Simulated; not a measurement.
# NiO2 (C2/m): a series of runs

Runs on NiO2. Level: PBEsol. Tasks: single point, equation of state.

All numbers are computed with an electronic-structure code; they aren't measurements. Logs are shortened: lines on timing, memory, paths and dates and some standing lists are left out, and cuts for length are marked.

## 1. The crystal as given

It takes space group C2/m (No. 12, monoclinic). Conventional cell: a = 4.875 Å, b = 2.814 Å, c = 4.802 Å, α = 90.00°, β = 109.55°, γ = 90.00°. Around Ni (site symmetry 2/m) lie 6 O at 1.92 to 1.95 Å. Around O (site symmetry m) lie 3 Ni at 1.92 to 1.95 Å.

## 2. Single point, PBEsol, collinear spin, ferromagnetic start, 9.73 Å³/atom (volume scaled by 0.94)

File input.yaml:

```yaml
crystal:
  lattice:
    - [2.3879370572, -1.3783266343, 0.0]
    - [2.3879370572, 1.3783266343, 0.0]
    - [-1.5745105776, 0.0, 4.4329266379]
  atoms:
    - { symbol: Ni, position: [0.0, 0.0, 0.0], spin: 1.0 }
    - { symbol: O, position: [0.262, 0.262, 0.769] }
    - { symbol: O, position: [0.738, 0.738, 0.231] }
hamiltonian:
  xc: pbesol
  pseudopotentials: { kind: paw }
magnetization:
  spin_polarized: true
kpoints:
  mp_grid: { grid: [11, 11, 6] }
scf:
  occupations: { method: fermi_dirac, width: 0.05 }
output:
  forces: true
  stress: true
  eigenvalues: true
  write_density: true
  write_potential: true
  elf: true
  volumetric_format: npy
```

Potentials or basis: built-in PAW.

Started as:

```console
> dft run input.yaml --threads 2 --pin off --max-ram 5632MiB --backend cpu --events-out ev --progress --plain --runs-dir out
```

What it wrote:

```text
Warning: RAYON_NUM_THREADS=2 ignored (pool sized by the plan → 2); use --threads N
Engine: dft, x86_64-unknown-linux-gnu
Pseudopotentials: kind: paw
Pseudopotential: Ni, paw, valence charge 18, recommended cutoff 420 eV (normal), Ni.paw
Pseudopotential: O, paw, valence charge 6, recommended cutoff 420 eV (normal), O.paw
Functional definition: PBEsol
  exchange = pbesol_x
  correlation = pbesol_c
Crystal: 3 atoms, lattice volume = 29.181 Å³
Basis set: ecut = 420 eV, 555 PW (Γ), exchange–correlation on 40×40×64 points (8 copies of the dense FFT grid, shifted against one another)
Bands: 20, of which v1, the nominal top of the filled ones, is band 15 counted from 1 (14 counted from 0)
Symmetry: 4 space group operations
Space group: C2/m (ITA 12), of the structure as read, at distance tolerance 3.1e-5 Å
Magnetic group: BNS 12.58 (UNI 65), of the structure as read, at distance tolerance 3.1e-5 Å
k-points: 204 of 726
Non-local potential: Ni, projectors of the file, l = 0: 3, l = 1: 2, l = 2: 3, l = 3: 1
Non-local potential: O, projectors of the file, l = 0: 2, l = 1: 2, l = 2: 1
PAW form: soft (Blöchl's): semilocal exchange-correlation on the pseudo side does not see the compensation charge
PAW frozen core: Ni, regenerated for the run's functional, and the local potential with it (the file was generated under x = pbe(κ = 0.804, μ = 0.2195149727645171), c = pbe(β = 0.06672455060314922))
PAW frozen core: O, regenerated for the run's functional, and the local potential with it (the file was generated under x = pbe(κ = 0.804, μ = 0.2195149727645171), c = pbe(β = 0.06672455060314922))
PAW one-centre angular grid: Ni, 590 points (default); XC on 64 Gauss nodes
PAW one-centre angular grid: O, 110 points (default); XC on 64 Gauss nodes
Initial density: superposition of atomic densities (chi_scale 0.1, normalization cell, long waves kept (reshape's long-wave potential 0.18 eV rms))
Starting moments: Σ|m| = 1 μB on 1 of 3 sites
Initial wavefunctions: pseudopotential atomic-orbital guess
Functional: x = pbesol(κ = 0.804, μ = 0.12345679012345678), c = pbesol(β = 0.046)
SCF iter   1: F=—  HF=-6923.022012 eV  |F-HF|=—  |Δ(HF+E_count)|=         —  Δρ=1.77e-1 (↑5.89e-2 ↓1.77e-1)  dr2=1.07e1  dr2_m=1.82e0  M=0.000 μB ∫|m|=0.106 μB  β_m=0.30  ethr=3.10e-3  ⟨swp⟩=5.4  Hψ=34890  notcnv=0
Mixer restart at iter 1: flushing history
preconditioner: auto → none  [insulator: Δε(μ)=0.498 eV  Ē_g=14.236 eV  σ=0.050 eV  W_gap=0.97  n_scr=8 (ndim 8)  ℏωp=32.2 eV  f_vac=0.048  D(μ)=0.00/eV (n_scr^D=0)  ε∞_Penn≈6.1]
SCF iter   2: F=—  HF=-6925.051042 eV  |F-HF|=—  |Δ(HF+E_count)|=    2.03e0  Δρ=1.42e-1 (↑1.42e-1 ↓5.72e-2)  dr2=5.06e0  dr2_m=9.44e-1  M=0.000 μB ∫|m|=0.077 μB  β_m=0.26  ethr=3.10e-3  ⟨swp⟩=3.4  Hψ=21840  notcnv=0  defer=50
SCF iter   3: F=—  HF=-6923.415172 eV  |F-HF|=—  |Δ(HF+E_count)|=    1.64e0  Δρ=6.50e-2 (↑5.07e-2 ↓6.50e-2)  dr2=3.58e-1  dr2_m=6.72e-1  M=0.000 μB ∫|m|=0.078 μB  β_m=0.23  ethr=3.10e-3  ⟨swp⟩=3.5  Hψ=19382  notcnv=0  defer=4
SCF iter   4: F=—  HF=-6923.574663 eV  |F-HF|=—  |Δ(HF+E_count)|=   1.59e-1  Δρ=3.44e-2 (↑3.05e-2 ↓3.44e-2)  dr2=7.46e-2  dr2_m=2.21e-1  M=0.000 μB ∫|m|=0.053 μB  β_m=0.40  ethr=1.19e-3  ⟨swp⟩=2.0  Hψ=13095  notcnv=0  defer=28
SCF iter   5: F=—  HF=-6923.685853 eV  |F-HF|=—  |Δ(HF+E_count)|=   1.11e-1  Δρ=3.42e-3 (↑3.32e-3 ↓3.42e-3)  dr2=4.38e-4  dr2_m=2.80e-3  M=0.000 μB ∫|m|=0.016 μB  β_m=0.70  ethr=2.49e-4  ⟨swp⟩=3.0  Hψ=15019  notcnv=0  defer=28
SCF iter   6: F=—  HF=-6923.689879 eV  |F-HF|=—  |Δ(HF+E_count)|=   4.03e-3  Δρ=1.38e-3 (↑3.78e-4 ↓1.38e-3)  dr2=4.77e-4  dr2_m=1.00e-4  M=-0.000 μB ∫|m|=0.006 μB  β_m=0.80  ethr=1.46e-6  ⟨swp⟩=2.0  Hψ=16330  notcnv=0  defer=16
SCF iter   7: F=—  HF=-6923.690058 eV  |F-HF|=—  |Δ(HF+E_count)|=   1.80e-4  Δρ=4.55e-4 (↑3.04e-4 ↓4.55e-4)  dr2=9.30e-5  dr2_m=4.37e-6  M=-0.000 μB ∫|m|=0.002 μB  β_m=0.80  ethr=1.46e-6  ⟨swp⟩=2.3  Hψ=11665  notcnv=0  defer=16
SCF iter   8: F=—  HF=-6923.690020 eV  |F-HF|=—  |Δ(HF+E_count)|=   3.78e-5  Δρ=1.25e-4 (↑1.25e-4 ↓1.23e-4)  dr2=7.50e-6  dr2_m=8.69e-7  M=-0.000 μB ∫|m|=0.001 μB  β_m=0.70  ethr=3.10e-7  ⟨swp⟩=2.0  Hψ=11795  notcnv=0  defer=16
SCF iter   9: F=—  HF=-6923.690017 eV  |F-HF|=—  |Δ(HF+E_count)|=   3.02e-6  Δρ=4.40e-5 (↑4.40e-5 ↓1.94e-5)  dr2=4.07e-7  dr2_m=2.34e-7  M=-0.000 μB ∫|m|=0.000 μB  β_m=0.82  ethr=2.50e-8  ⟨swp⟩=2.0  Hψ=12100  notcnv=0  defer=16
SCF iter  10: F=—  HF=-6923.690018 eV  |F-HF|=—  |Δ(HF+E_count)|=   5.04e-7  Δρ=3.10e-5 (↑3.10e-5 ↓1.94e-5)  dr2=5.10e-7  dr2_m=1.41e-8  M=-0.000 μB ∫|m|=0.000 μB  β_m=0.85  ethr=1.36e-9  ⟨swp⟩=2.2  Hψ=11213  notcnv=0  defer=16
SCF iter  11: F=—  HF=-6923.690018 eV  |F-HF|=—  |Δ(HF+E_count)|=   2.93e-8  Δρ=1.51e-5 (↑1.30e-5 ↓1.51e-5)  dr2=1.65e-7  dr2_m=3.89e-10  M=-0.000 μB ∫|m|=0.000 μB  β_m=0.65  ethr=1.36e-9  ⟨swp⟩=2.1  Hψ=11916  notcnv=0  defer=16
SCF iter  12: F=—  HF=-6923.690018 eV  |F-HF|=—  |Δ(HF+E_count)|=   2.15e-8  Δρ=3.49e-6 (↑2.69e-6 ↓3.49e-6)  dr2=7.51e-9  dr2_m=6.82e-11  M=-0.000 μB ∫|m|=0.000 μB  β_m=0.83  ethr=5.50e-10  ⟨swp⟩=1.0  Hψ=8160  notcnv=0  defer=16
SCF iter  13: F=-6923.690018 eV  HF=-6923.690018 eV  |F-HF|=7.55e-10  |Δ(HF+E_count)|=  9.68e-10  Δρ=9.91e-7 (↑8.79e-7 ↓9.91e-7)  dr2=7.86e-10  dr2_m=1.84e-12  M=-0.000 μB ∫|m|=0.000 μB  ethr=2.50e-11  ⟨swp⟩=5.8  Hψ=43300  notcnv=0
SCF 1 converged in 13 iterations: F = -6923.690018 eV  dr2 = 7.86e-10
the search or the solves at the SCF's close seem to have found levels that the self-consistency loop had missed (the run counts 1). By its estimate they hold under 1e-12 electrons; where the run keeps them, the occupations were computed again with them
WARN: the starting moments were not kept: the SCF closed with an absolute magnetisation of 1.7e-6 μB, where they sum to 1 μB in size (1 site). That is at most 0.1 of that sum. Measured as dr2_m measures the in/out step, that magnetisation stands 1.9e-12 eV from none, at or under the dr2_threshold of 1.0e-7 eV: it is no larger than a step whose dr2_m would equal this threshold. The system may hold no moment; this SCF shows only that its start led to no more than that. To try another start: raise the starting moments (crystal.atoms[].spin, magnetization.per_species, magnetization.initial_magnetization, or on a non-collinear deck that types none of these the spinor_matrix: blocks that start its atoms; where the total moment is fixed, keep their sum and leave initial_magnetization as it is; typed ones take the place of any that the run laid by itself, positive ones on a crystal's lanthanoids without a Hubbard term where scf.initial_density.shell_occupations: [] is typed) or, if the notice of its spin-set hold's release reads "site moments contracting" or "site moments show no strong build", lengthen the hold (scf.mixing.spin_hold: { on: { confirm: 4 } }). Each may lead to a state that holds a moment. A second SCF, from the converged charge density, with the starting moments and any scf.initial_density.shell_occupations laid on it anew, would have followed, and was not run: the deck does not ask for one (magnetization.retry_lost_moments is false, the default). To let it run, set magnetization.retry_lost_moments: true and run the deck again, where that key's refused combinations let it; where memory then withholds it, that run's warning says so.
SCF converged after 13 iterations
Magnetization: -0.0000 μB (15.0000 up, 15.0000 down)
Absolute magnetization: 0.0000 μB (∫|ρ↑−ρ↓|, with the PAW one-centre terms)
Spin contamination: 0.0000 ħ² per cell (⟨S²⟩ above its minimum at these occupations)
Per-site moments (μB) at R_I (Å): [(6.513450119800263e-7, 0.7767516706743904), (-4.1386406512177137e-7, 0.7767516706743904), (-4.138640650282542e-7, 0.7767516706743904)]
Free energy (F): -6923.690018 eV
Harris-Foulkes:  -6923.690018 eV  (|F-HF|=7.55e-10)
Internal energy: -6923.690004 eV  (E = F + TS)
E sigma→0 (E₀):  -6923.690011 eV
Entropy (-TS):   -0.000014 eV (-0.005 meV/atom)
Fermi energy:    8.719319 eV
--- Per-component energies (eV) ---
  E_band       = -470.326763
  E_kinetic    = 621.555317
  E_local      = -5610.063461  (includes V_loc(G=0)·N_el)
  E_nonlocal   = 723.992170
  E_hartree    = 2331.171628
  E_xc         = -228.373599
  E_vxc        = -293.891314  (∫ρ·V_xc dr)
  E_paw        = -1888.000293  (= ΣΔE_a)
  E_vpaw       = -574.265686  (= ΣTr[D̂ρ^β])
  E_aug_tail   = 0.004901  (compensation charges beyond the density's cutoff)
  E_ewald      = -2874.244532
  E_core_change = 0.267865  (= ΣΔE_core)
  E_smearing   = -0.000014  (= −TS)
  E_closure    = 0.000000  (closes the sum)
  Σ components = -6923.690018   (vs F -6923.690018, Δ=0.00e0)
--- Forces (eV/Å), atoms counted from 1 ---
  atom   1  Ni     0.00000000     0.00000000    -0.00000000
  atom   2  O     -0.25230219    -0.00000000     1.49036322
  atom   3  O      0.25230219     0.00000000    -1.49036322
  max |Σ_I F_I| component: 4.44e-16 eV/Å
--- Stress (GPa, compression-positive) ---
       -5.123949      -0.000000       2.756695
       -0.000000      -3.084805       0.000000
        2.756696       0.000000     -13.524550
  P = ⅓ Tr σ = -7.2444 GPa (-72.444 kbar)
--- Band table (eV; the first three rows and the last of 408) ---
  k-point 0 ↑: bands = ["-95.5599", "-56.1003", "-56.0650", "-55.9695", "-11.1834", "-8.9008", "2.0908", "3.1396", "3.2249", "6.1993", "6.2416", "7.3732", "7.4428", "7.6451", "7.7859", "10.2659", "10.3882", "15.9854", "19.3172", "24.2192"]
  k-point 1 ↑: bands = ["-95.5599", "-56.1003", "-56.0650", "-55.9695", "-11.1270", "-8.9964", "2.3207", "3.1479", "3.2312", "6.2000", "6.2423", "7.1308", "7.3422", "7.4201", "7.9600", "10.2795", "10.4086", "16.3439", "19.2860", "24.1407"]
  k-point 2 ↑: bands = ["-95.5599", "-56.1003", "-56.0650", "-55.9696", "-10.9987", "-9.2011", "2.8755", "3.1646", "3.2444", "6.2015", "6.2438", "6.3242", "7.2811", "7.3736", "8.0157", "10.3066", "10.4481", "17.1857", "19.0721", "24.0095"]
  k-point 203 ↓: bands = ["-95.5541", "-56.1220", "-56.1176", "-55.9609", "-9.2583", "-9.0809", "2.0371", "3.1433", "3.9600", "4.0412", "5.5079", "5.9528", "6.7793", "6.9411", "7.5383", "9.6653", "10.0802", "21.0693", "21.7904", "23.2315"]
```

Wall time 25 s (2 threads of Intel Xeon at 2.50GHz (Skylake/Cascade Lake), shared host); peak memory 0.49 GiB.

What came out:

- Free energy: -6923.6900 eV
- Pressure: -7.2 GPa
- Largest force: 1.512 eV/Å
- Band gap on the k mesh: 0.73 eV, indirect (least direct gap 0.90 eV)
- Net moment: 0.00 μB per cell
- Absolute moment: 0.00 μB per cell

Caveat: odd divisions of the mesh miss points on the zone boundary, where band edges often lie, so the gap on the mesh can be too wide; the pressure holds a Pulay correction of +1.0 GPa for the finite cutoff; the PAW data sets come from PBE, with cores solved anew for the run's functional, which leaves a small shift of forces and pressure; forces of over 1 eV/Å show positions far from the minimum, so gaps and moduli don't describe the material at rest; the starting moments weren't kept.

[end of part 1 of 2]
